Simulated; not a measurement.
Runs of the program on Al2O3. The structure is monoclinic, space group C2/c (No. 15). The conventional cell has a = 8.867 Å, b = 5.740 Å, c = 5.146 Å, α = 90.00°, β = 115.17°, γ = 90.00°. Al (site symmetry 1) has 5 O at 1.78 to 2.02 Å as nearest neighbours. O (site symmetry 1) is surrounded by 3 Al at 1.78 to 1.89 Å. Around O (site symmetry 2) lie 4 Al at 1.88 to 2.02 Å. The cell comes from a database or a generator and needn't be the stable form of this composition.

| level | gap on the mesh (eV) | pressure (GPa) | largest force (eV/Å) |
| --- | --- | --- | --- |
| BLYP | 4.74 | (a) | 0.07 |
| LDA | (d) | -7.3 | 0.37 |
| PBEsol | 4.48 | -2.6 | 0.12 |
| revPBE | (c) | (b) | 0.14 |
| RPBE | 4.79 | 4.2 | 0.18 |

Alike in all rows: task projected density of states; potentials or basis built-in PAW; no spin polarisation; cell as given; k mesh 6 × 6 × 6; cutoff (eV) 420; smearing fermi-dirac 0.05 eV.

Problem. Estimate the missing entries.

Solution. (a) 2.6; (b) 3.4; (c) 4.76; (d) 4.42.

Caveats: the PAW data sets come from PBE, with cores solved anew for the run's functional, which leaves a small shift of forces and pressure.

A k mesh can miss the band edges.

Runs at the PBE level aren't shown here.

Time and hardware: 5 timed runs behind this (inputs of 10 atoms) took 17 to 19 s of wall time each (median 18 s), on 4 threads of Arm Neoverse V2. Launch command: `dft run input.yaml --threads 4 --pin off --max-ram 11264MiB --backend cpu --events-out ev --progress --plain --runs-dir out`. The hosts were shared with other jobs. The program was a development build.
